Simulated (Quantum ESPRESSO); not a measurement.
# CdO (Monteponite) in Quantum ESPRESSO: the effect of functional

CdO (Monteponite):

```xyz
2
Lattice="0.0000 2.3495 2.3495 2.3495 0.0000 2.3495 2.3495 2.3495 0.0000" Properties=species:S:1:pos:R:3 pbc="T T T"
Cd    0.0000    0.0000    0.0000
O     2.3495    2.3495    2.3495
```

Alike in all runs:

| Item | Value |
| --- | --- |
| Program | Quantum ESPRESSO 7.5 |
| Task | band structure |
| Potentials or basis | SG15 PBE 1.2 |
| Cutoff | 1197 eV |
| Density cutoff | 4789 eV |
| k mesh | 10 × 10 × 10 |
| Occupations | fermi-dirac, width 0.05 eV |
| Spin | no spin polarisation |

Task: One run gave: pressure 11.3 GPa. Which functional did it use?
A. LDA
B. PBEsol
C. RPBE
D. AM05
E. EV93PW91

Result: C.

| functional | pressure (GPa) |
| --- | --- |
| LDA | -6.8 |
| PBEsol | -0.8 |
| RPBE | 11.3 |
| AM05 | 0.1 |
| EV93PW91 | 28.9 |

Caveats: the potentials were made for another functional, which shifts forces and pressure; the potentials were made for a functional far from this one (some runs); the pressure on the cell as given is tens of GPa (some runs).

Runs at the PBE level aren't shown here.

Wall-clock times with 2 atoms in the input: AM05 band structure, 74 s; PBEsol band structure, 74 s; LDA band structure, 76 s; RPBE band structure, 77 s; EV93PW91 band structure, 80 s. They ran on one thread of Arm Neoverse V1. This isn't a like-for-like benchmark. The hosts were shared, so the times are rough.
